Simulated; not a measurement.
# AgPt: enthalpy under pressure, worked through

The calculation used DFT PBE, scalar-relativistic, plane waves, PAW. Run with 420 eV cutoff, 18×18×18 k-mesh, Gaussian smearing of 0.10 eV, no spin polarisation.

Reference structure (relaxed):

```yaml
crystal:
  lattice:
    - [1.40718, 0.81243, 4.78836]
    - [-1.40718, 0.81243, 4.78836]
    - [0.00000, -1.62487, 4.78836]
  atoms:
    - { symbol: Ag, position: [0.00000, 0.00000, 0.00000] }
    - { symbol: Pt, position: [0.50000, 0.50000, 0.50000] }
```

Cell and atoms were relaxed at each target pressure within the start's symmetry (R-3m), at zero temperature; other phases can be more stable under pressure. H = E + PV with P the target; E is the free energy at the smearing used, whose derivative the pressure is, per atom and counted from zero pressure.

Spin–orbit coupling is left out, which can shift energies with elements as heavy as these.

```
P (GPa) V (Å³/atom) E − E0 (meV) H − H0 (meV)
      0       16.423           0.0           0.0
      2       16.228           1.2         203.8
      5       15.962           6.9         505.1
     10       15.576          24.8         997.0
     20       14.944          83.1        1948.6
     40       14.022         252.2        3752.9
```

Question: Thermodynamics gives dH/dP = V along a relaxed path. Integrate V over P by the trapezoid rule and compare with the computed enthalpies.

Answer: With 1 eV/Å³ = 160.22 GPa, each step adds the mean volume times ΔP / 160.22:
```csv
P (GPa),∫V dP (meV),H − H0 (meV),difference (meV)
2,203.8,203.8,0.0
5,505.1,505.1,0.1
10,997.3,997.0,0.3
20,1949.7,1948.6,1.2
40,3757.6,3752.9,4.7
```

V(P) curves upward, so the trapezoid rule runs high; integrating a smooth curve through the same points puts that excess at about 4.7 meV at 40 GPa, against the 4.7 meV found.

Question: At 40 GPa, how much of the enthalpy change is stored energy and how much is the PV term?

Answer: E rises by 252 meV/atom and PV is 40 × 14.022 / 160.22 = 3501 meV/atom, so PV makes 93 % of ΔH. So between rival structures at high pressure a small difference in volume can outweigh the difference in energy: 1 % of this volume is worth 35.0 meV/atom at this pressure.

Question: What bulk modulus do the lowest pressures give?

Answer: From the pressures that the runs reached, -2.02 GPa (16.632 Å³) and 1.99 GPa (16.228 Å³), B = −ΔP/Δln V = 4.01 / 0.0246 = 163 GPa, a mean over that range.

Run times: 7 of the runs behind this (inputs of 2 atoms) took 79 s to 1.9 min of wall time each (median 98 s), on one thread of Intel Xeon Platinum 8259CL (Skylake/Cascade Lake), where recorded. For example: PBE cell relaxation, 95 s. Some hosts were shared with other jobs. The program was a development build.
